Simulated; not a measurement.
The cell is COD entry 9008827, as deposited and not checked against the literature; nothing was relaxed.

Input and log of a run on LaZn: DFT, PBE, all-electron LAPW, scalar-relativistic.

```yaml
crystal:
  lattice:
    - [3.75, 0.0, 0.0]
    - [0.0, 3.75, 0.0]
    - [0.0, 0.0, 3.75]
  atoms:
    - { symbol: La, position: [0.5, 0.5, 0.5] }
    - { symbol: Zn, position: [0.0, 0.0, 0.0] }
kpoints:
  mp_grid: { grid: [11, 11, 11] }
  band_path:
    path:
      - [0.0, 0.0, 0.0]
      - [0.0, 0.5, 0.0]
      - [0.5, 0.5, 0.0]
      - [0.0, 0.0, 0.0]
      - [0.5, 0.5, 0.5]
      - [0.0, 0.5, 0.0]
      - [0.5, 0.5, 0.5]
      - [0.5, 0.5, 0.0]
    npoints: 8
scf:
  occupations: { method: fermi_dirac, width: 0.05 }
hamiltonian:
  xc: pbe
  pseudopotentials: { kind: all_electron, lapw: { basis_error: 0.00025 } }
output:
  forces: true
  stress: true
  eigenvalues: true
  populations: true
  dos: { projected: true, de: 0.2, e_range: [-14, 8] }
```

What the program printed:

```
La: projections on atomic orbitals take those of the free atom 1s2 2s2 2p6 3s2 3p6 3d10 4s2 4p6 4d10 4f0 5s2 5p6 5d1 6s2, of charge +0.00 (hamiltonian.pseudopotentials.projection_atoms)
Zn: projections on atomic orbitals take those of the free atom 1s2 2s2 2p6 3s2 3p6 3d10 4s2, of charge +0.00 (hamiltonian.pseudopotentials.projection_atoms)
LAPW: plane waves up to 6.997 Å⁻¹, error target 2.5e-4 eV per atom; small_component_spin mean_spin; Zn in spheres of 1.640 Å, 20 of its electrons in bands, Dirac shells []; La in spheres of 1.608 Å, 29 of its electrons in bands, Dirac shells []
Engine: dft
Pseudopotentials: kind: all_electron
Pseudopotential: La, LAPW, valence charge 29, Koelling and Harmon's equation, gaussian nucleus
Pseudopotential: Zn, LAPW, valence charge 20, Koelling and Harmon's equation, gaussian nucleus
Functional definition: PBE
  parameter kappa = 0.804
  parameter beta = 0.06672455060314922
  exchange = pbe_x(kappa = kappa, mu = beta*pi^2/3)
  correlation = pbe_c(beta = beta)
Crystal: 2 atoms, lattice volume = 52.734 Å³
Basis set: ecut = 186.5291786687173 eV, 305 PW (Γ), exchange–correlation at level 2
Bands: 30, of which v1, the nominal top of the filled ones, is band 25 counted from 1 (24 counted from 0)
Symmetry: 48 space group operations
Space group: Pm-3m (ITA 221), of the structure as read, at distance tolerance 3.8e-5 Å
k-points: 56 of 1331
Non-local potential: La, projectors of the file, none
Non-local potential: Zn, projectors of the file, none
Initial density: superposition of atomic densities (chi_scale 0.1, normalization cell, long waves kept (reshape's long-wave potential 0.00 eV rms))
Initial wavefunctions: plane waves of lowest kinetic energy (no species holds an atomic orbital)
Functional: x = pbe(κ = 0.804, μ = 0.2195149727645171), c = pbe(β = 0.06672455060314922)
iter 1 solved again at ethr=1.94e-4 eV; its pass at ethr=1.00e-1 eV (dr2=9.52e-2 eV) is discarded
SCF iter   1: F=—  HF=-279982.150354 eV  |F-HF|=—  |Δ(HF+E_count)|=         —  Δρ=9.89e-3  dr2=9.49e-2  ethr=1.94e-4  ⟨swp⟩=2.9  Hψ=10954  notcnv=0
preconditioner: auto → Kerker (q_TF=auto, 2.695 Å⁻¹)  [metal: Δε(μ)=0.035 eV  Ē_g=9.039 eV  σ=0.050 eV  W_gap=0.17  n_scr=18 (ndim 8)  ℏωp=23.4 eV  f_vac=0.000  D(μ)=1.99/eV (n_scr^D=18)]
SCF iter   2: F=—  HF=-279982.074543 eV  |F-HF|=—  |Δ(HF+E_count)|=   7.58e-2  Δρ=4.07e-3  dr2=1.62e-2  ethr=1.94e-4  ⟨swp⟩=3.0  Hψ=6154  notcnv=0
SCF iter   3: F=—  HF=-279981.869141 eV  |F-HF|=—  |Δ(HF+E_count)|=   2.05e-1  Δρ=3.19e-3  dr2=5.27e-3  ethr=3.31e-5  ⟨swp⟩=3.0  Hψ=5916  notcnv=0
SCF iter   4: F=—  HF=-279981.866051 eV  |F-HF|=—  |Δ(HF+E_count)|=         —  Δρ=2.02e-3  dr2=2.44e-3  ethr=1.08e-5  ⟨swp⟩=2.2  Hψ=5386  notcnv=0
the basis was enlarged: its passes take 61.1 KiB over the memory plan, 1 of 1 planned eigensolver slots
SCF iter   5: F=—  HF=-279981.866743 eV  |F-HF|=—  |Δ(HF+E_count)|=   6.92e-4  Δρ=9.34e-4  dr2=7.53e-4  ethr=4.98e-6  ⟨swp⟩=2.0  Hψ=5378  notcnv=0
iter 6 solved again at ethr=4.70e-8 eV; its pass at ethr=1.54e-6 eV (dr2=2.30e-5 eV) is discarded
SCF iter   6: F=—  HF=-279981.866590 eV  |F-HF|=—  |Δ(HF+E_count)|=   1.52e-4  Δρ=1.84e-4  dr2=2.30e-5  ethr=4.70e-8  ⟨swp⟩=2.0  Hψ=8821  notcnv=0
SCF iter   7: F=—  HF=-279981.866617 eV  |F-HF|=—  |Δ(HF+E_count)|=   2.62e-5  Δρ=8.84e-5  dr2=7.21e-6  ethr=4.69e-8  ⟨swp⟩=3.0  Hψ=5651  notcnv=0
SCF iter   8: F=—  HF=-279981.866581 eV  |F-HF|=—  |Δ(HF+E_count)|=   3.55e-5  Δρ=2.78e-5  dr2=5.73e-7  ethr=1.47e-8  ⟨swp⟩=3.0  Hψ=5738  notcnv=0
SCF iter   9: F=—  HF=-279981.866581 eV  |F-HF|=—  |Δ(HF+E_count)|=   4.08e-7  Δρ=1.17e-5  dr2=1.37e-7  ethr=1.17e-9  ⟨swp⟩=3.0  Hψ=5628  notcnv=0
SCF iter  10: F=-279981.866581 eV  HF=-279981.866581 eV  |F-HF|=4.69e-8  |Δ(HF+E_count)|=   5.37e-8  Δρ=4.22e-6  dr2=2.33e-8  ethr=2.79e-10  ⟨swp⟩=2.0  Hψ=5377  notcnv=0
SCF 1 converged in 10 iterations: F = -279981.866581 eV  dr2 = 2.33e-8
NSCF: frozen V_eff on 57 k-points
SCF converged after 10 iterations
Free energy (F): -279981.866581 eV
Harris-Foulkes:  -279981.866581 eV  (|F-HF|=4.69e-8)
Internal energy: -279981.850646 eV  (E = F + TS)
E sigma→0 (E₀):  -279981.858613 eV
Entropy (-TS):   -0.015935 eV (-7.967 meV/atom)
Fermi energy:    13.727959 eV
--- Per-component energies (eV) ---
  E_band       = -2954.337324
  E_kinetic    = 296601.942052
  E_xc         = -7500.197670
  E_electrostatic = -569083.595028  (all electrons and nuclei)
  E_smearing   = -0.015935  (= −TS)
  E_closure    = 0.000000  (closes the sum)
  E_atoms      = -279975.271326  (free atoms, spherical and without spin; not in F)
  Σ components = -279981.866581   (vs F -279981.866581, Δ=0.00e0)
  Basis errors (estimates in eV, not in F): energy 7.3e-5 per atom: plane waves 6.3e-5 (3.3e-5 summed), levels above the bands 4.6e-18, relativity 1.5e-8, radial functions 9.9e-6, core shells 6.9e-12; eigenvalues (radial functions only) 3.4e-7; not estimated: angular momenta, meshes, grids; target (lapw.basis_error) 2.5e-4; muffin-tin radii Zn 1.640 Å, La 1.608 Å
--- Forces (eV/Å), atoms counted from 1 ---
  atom   1  La    -0.00000000     0.00000000    -0.00000000
  atom   2  Zn    -0.00000000    -0.00000000     0.00000000
  max |Σ_I F_I| component: 1.44e-29 eV/Å
--- Stress (GPa, compression-positive) ---
        0.520712       0.000000       0.000000
        0.000000       0.520712      -0.000000
        0.000000      -0.000000       0.520712
  P = ⅓ Tr σ = 0.5207 GPa (5.207 kbar)
--- Band table (eV; the first three rows and the last of 56) ---
  k-point 0: bands = ["-245.8857", "-179.4671", "-179.4671", "-179.4671", "-112.2319", "-83.4544", "-83.4544", "-83.4512", "-83.4512", "-83.4512", "-66.3855", "-66.3855", "-66.3855", "-19.0977", "-2.4620", "-2.4620", "-2.4620", "6.7084", "6.7084", "6.8506", "6.8506", "6.8506", "7.6737", "13.3156", "13.3156", "15.4199", "15.4199", "15.4199", "15.5618", "15.5618"]
  k-point 1: bands = ["-245.8857", "-179.4671", "-179.4671", "-179.4671", "-112.2319", "-83.4544", "-83.4544", "-83.4512", "-83.4512", "-83.4512", "-66.3855", "-66.3855", "-66.3855", "-19.0923", "-2.5348", "-2.4561", "-2.4561", "6.7122", "6.7235", "6.8506", "6.8506", "6.8515", "7.8076", "13.3472", "13.3865", "15.3432", "15.4085", "15.4085", "15.5464", "15.5668"]
  k-point 2: bands = ["-245.8857", "-179.4671", "-179.4671", "-179.4671", "-112.2319", "-83.4544", "-83.4544", "-83.4512", "-83.4512", "-83.4512", "-66.3856", "-66.3855", "-66.3855", "-19.0779", "-2.7233", "-2.4402", "-2.4402", "6.7223", "6.7631", "6.8508", "6.8508", "6.8539", "8.1840", "13.4370", "13.4407", "15.1794", "15.3608", "15.3608", "15.5007", "15.5817"]
  k-point 55: bands = ["-245.8857", "-179.4671", "-179.4671", "-179.4671", "-112.2319", "-83.4543", "-83.4543", "-83.4512", "-83.4512", "-83.4512", "-66.3856", "-66.3856", "-66.3856", "-18.9048", "-3.0179", "-3.0157", "-3.0157", "6.8379", "6.8472", "6.8472", "6.9585", "6.9585", "11.1582", "11.6975", "11.6975", "12.7233", "15.5820", "15.5820", "15.5867", "15.8408"]
--- Löwdin populations: 2 sites ---
  site symbol       q [e]
     0     La     57.6852
     1     Zn     29.0568
  spilling = 0.002966 (of n_electrons = 87.000000)
```

The run behind this (2 atoms in its input) took 18 s of wall time on one thread (processor not recorded). The program was a development build.
